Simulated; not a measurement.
Crystal: CaMn2As2.

```xyz
5
Lattice="4.0003 0.0000 0.0000 -2.0002 3.4644 0.0000 0.0000 0.0000 6.9955" Properties=species:S:1:pos:R:3 pbc="T T T"
As    0.0000    2.3096    1.8951
As    2.0002    1.1548    5.1004
Mn    2.0002    1.1548    2.6872
Mn    0.0000    2.3096    4.3083
Ca    0.0000    0.0000    0.0000
```

The cell is a database's computed one.

Base run:

- Program: an electronic-structure code
- Functional: PBEsol
- Potentials or basis: built-in PAW
- Cutoff: 420 eV (not typed: the program's choice for these potentials)
- k mesh: 8 × 8 × 4
- Occupations: fermi-dirac, width 0.05 eV
- Spin: no spin polarisation

Its results: band gap on the k mesh none (metal or under the smearing width); pressure -11.1 GPa; largest force 1.284 eV/Å.

The run is repeated on the same cell with these changes: spin from no spin polarisation to collinear spin, ferrimagnetic start. What comes out?

Band gap on the k mesh none (metal or under the smearing width); pressure 0.2 GPa; net moment 0.00 μB per cell; site moments As -0.01, +0.01; Mn +3.13, -3.13; Ca -0.00 μB; largest force 0.364 eV/Å.

Caveats: the PAW data sets come from PBE, with cores solved anew for the run's functional, which leaves a small shift of forces and pressure; forces of over 1 eV/Å show positions far from the minimum, so gaps and moduli don't describe the material at rest (some runs).

Time and hardware: of two timed runs behind this (PBEsol single point; inputs of 5 atoms), the shorter took 6.3 s of wall time and the longer 31 s, on one thread of Intel Xeon at 2.3 GHz. Launch command: `dft run input.yaml --threads 1 --pin off --max-ram 3584MiB --backend cpu --events-out ev --progress --plain --runs-dir out`. The hosts were shared with other jobs. The program was a development build.
